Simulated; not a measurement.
# LiTaO3 under uniaxial strain: field gradients at the nuclei

Cell: a COD entry, its atoms then relaxed with PBE in this cell.

```xyz
10
Lattice="2.5766 1.4876 4.5935 -2.5766 1.4876 4.5935 0.0000 -2.9753 4.5935" Properties=species:S:1:pos:R:3 pbc="T T T"
Li    0.0000    0.0000    3.9570
Li    0.0000    0.0000   10.8473
Ta    0.0000    0.0000    0.0708
Ta    0.0000    0.0000    6.9611
O    -0.6522   -1.4417    5.6194
O     1.5746    0.1560    5.6194
O    -0.9224    1.2857    5.6194
O    -1.6542   -0.2020    7.9161
O     0.6522    1.5336    7.9161
O     1.0020   -1.3316    7.9161
```

Atom numbers follow the list; atoms alike are taken as one site, whose name carries the number of the first.

The numbers come from a DFT calculation (PBE, plane waves and PAW, scalar-relativistic, 420 eV cutoff, Γ-centred 7×7×7 k-points, Fermi–Dirac smearing 0.02 eV).

The cell is stretched along z (the third Cartesian axis of the run's cell), x and y held, and the ions relax again each time.

| strain along z (%) | Li: V along z (10²¹ V/m²) | Ta: V along z (10²¹ V/m²) | O: V along z (10²¹ V/m²) |
| --- | --- | --- | --- |
| -3 | 0.12 | 10.14 | 0.09 |
| -2 | 0.11 | 8.51 | 0.19 |
| -1 | 0.10 | 6.47 | 0.28 |
| 0 | 0.10 | 4.49 | 0.37 |
| +1 | ? | ? | ? |
| +2 | 0.08 | 1.50 | 0.59 |
| +3 | 0.06 | 0.30 | 0.70 |

(1) Estimate the row at +1 % from the others.

Results:

(1) Li: 0.09; Ta: 2.61; O: 0.47. Worked for Li: a straight line through the other 6 rows has a slope of -0.009 × 10²¹ V/m² per per cent of strain and gives 0.08 at +1 %, against 0.09 from the run; the response is too small for these digits to tell its shape. Worked for Ta: a straight line through the other 6 rows has a slope of -1.670 × 10²¹ V/m² per per cent of strain and gives 3.29 at +1 %, against 2.61 from the run; over all rows the step per per cent runs from -1.63 at the compressed end to -1.20 at the stretched end, so the response isn't a straight line. For ¹⁸¹Ta that is −128 MHz of C_Q per per cent.

Without spin–orbit coupling the gradients at and beside Ta can be off by some per cent, at some sites by more. With these PAW files V_zz is typically within 2 to 3 % of all-electron values, but misses above 10 % occur on Li, Ta.

Cost: 7 timed runs behind this (inputs of 10 atoms) took 7.5 to 16 s of wall time each (median 12 s), on 4 threads of Intel Xeon 6975P-C (Granite Rapids). Launch command: `dft run input.yaml --threads 4 --pin off --max-ram 8192MiB --backend cpu --events-out ev --progress --plain --runs-dir out`. The hosts were shared with other jobs. The program was a development build.
